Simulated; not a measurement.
Density of states of TlF (Fm-3m, a = 5.724 Å, b = 5.724 Å, c = 5.724 Å, α = 90.00°, β = 90.00°, γ = 90.00°), in states per eV and primitive cell, averaged over bins of 0.4 eV. The calculation used DFT PBE+D3(BJ), scalar-relativistic, plane waves, PAW.

Settings: cutoff 420 eV, Γ-centred mesh 10×10×10 on the computed 2-atom cell, Gaussian smearing of 0.02 eV; no spin polarisation.

The cell is relaxed at this level. The states (both spins) are summed by tetrahedra on a 15×15×15 mesh at the self-consistent density. Energies are bin centres; the table starts no lower than −8 eV and ends at 6 eV, or lower where the solved bands end.

The gap is 2.31 eV at this level, with the zero inside it.

| E − E_F (eV) | total | F 2p | Tl 6p | Tl 6s | F 2s |
| --- | --- | --- | --- | --- | --- |
| -5.65 | 2.27 | 0.61 | 0.22 | 1.39 | 0.04 |
| -5.25 | 1.49 | 0.52 | 0.15 | 0.80 | 0.01 |
| -4.85 | 0.90 | 0.35 | 0.08 | 0.46 | 0.00 |
| -4.45 | 0.33 | 0.14 | 0.03 | 0.15 | 0.00 |
| -4.05 | 0.30 | 0.23 | 0.06 | 0.02 | 0.00 |
| -3.65 | 2.85 | 2.44 | 0.34 | 0.05 | 0.00 |
| -3.25 | 6.57 | 6.17 | 0.27 | 0.04 | 0.00 |
| -2.85 | 0.70 | 0.59 | 0.02 | 0.08 | 0.00 |
| -2.45 | 0.93 | 0.62 | 0.04 | 0.26 | 0.00 |
| -2.05 | 1.67 | 1.05 | 0.07 | 0.54 | 0.01 |
| -1.65 | 1.70 | 1.03 | 0.04 | 0.61 | 0.01 |
| -1.25 | 0.30 | 0.18 | 0.01 | 0.11 | 0.00 |
| -0.85 | 0.00 | 0.00 | 0.00 | 0.00 | 0.00 |
| -0.45 | 0.00 | 0.00 | 0.00 | 0.00 | 0.00 |
| -0.05 | 0.00 | 0.00 | 0.00 | 0.00 | 0.00 |
| 0.35 | 0.00 | 0.00 | 0.00 | 0.00 | 0.00 |
| 0.75 | 0.00 | 0.00 | 0.00 | 0.00 | 0.00 |
| 1.15 | 0.03 | 0.00 | 0.02 | 0.00 | 0.00 |
| 1.55 | 0.21 | 0.01 | 0.18 | 0.01 | 0.01 |
| 1.95 | 0.40 | 0.02 | 0.33 | 0.02 | 0.02 |
| 2.35 | 0.70 | 0.04 | 0.57 | 0.04 | 0.03 |
| 2.75 | 1.23 | 0.11 | 0.97 | 0.08 | 0.04 |
| 3.15 | 1.39 | 0.19 | 1.05 | 0.09 | 0.03 |
| 3.55 | 0.46 | 0.04 | 0.35 | 0.05 | 0.01 |
| 3.95 | 0.84 | 0.09 | 0.68 | 0.04 | 0.01 |
| 4.35 | 0.91 | 0.08 | 0.76 | 0.03 | 0.01 |
| 4.75 | 0.97 | 0.07 | 0.83 | 0.03 | 0.00 |
| 5.15 | 1.13 | 0.06 | 1.00 | 0.02 | 0.01 |
| 5.55 | 1.60 | 0.08 | 1.46 | 0.02 | 0.00 |

The columns after the total are the main Löwdin projections on the occupied valence shells of the potentials; 1 other is left out. The rest of the total lies in those, in shells that are empty in the free atom, which aren't projected, and between the atoms.

Spin-orbit coupling is left out, which matters for the bands of heavy elements. An atom lies near a switch of its D3 coefficient C6 between reference coordination numbers, so the dispersion energy changes steeply there and can make or shift the minimum.

The PBE+D3(BJ) single point behind this (2 atoms in its input) needed 17 s of wall time on one thread (processor not recorded). The command was `dft run input.yaml --threads 1 --pin off --max-ram 2560MiB --backend cpu --events-out ev --progress --plain --runs-dir out`. The program was a development build.
